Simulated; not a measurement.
**An inverse problem**

Cell vectors (Å):

```
0.0000 3.8188 3.8188
3.8188 0.0000 3.8188
3.8188 3.8188 0.0000
```

```csv
atom,a,b,c
X,0.0000,0.0000,0.0000
I,0.5000,0.5000,0.5000
```

These are results of PBEsol, all-electron LAPW, scalar-relativistic, not measurements. k mesh 6×6×6, strains of ±0.005, fixed occupations.

Elastic constants of a crystal by Kohn-Sham DFT: slopes of the stress over finite engineering strains of the given cell, Voigt indices, Cartesian axes as in the cell vectors.

```
index  elastic (GPa)
   11             25
   12            2.6
   44            2.2
```

All X atoms are one element. Which one was computed?

Cs; the crystal is CsI (Fm-3m, a database entry that needn't be its stable phase).

The PBEsol elastic-constant run behind this (2 atoms in its input) took 29 s of wall time on one thread of Intel Xeon Platinum 8488C (Sapphire Rapids), with a peak memory of 0.37 GiB. The host was shared, and the program was a development build.
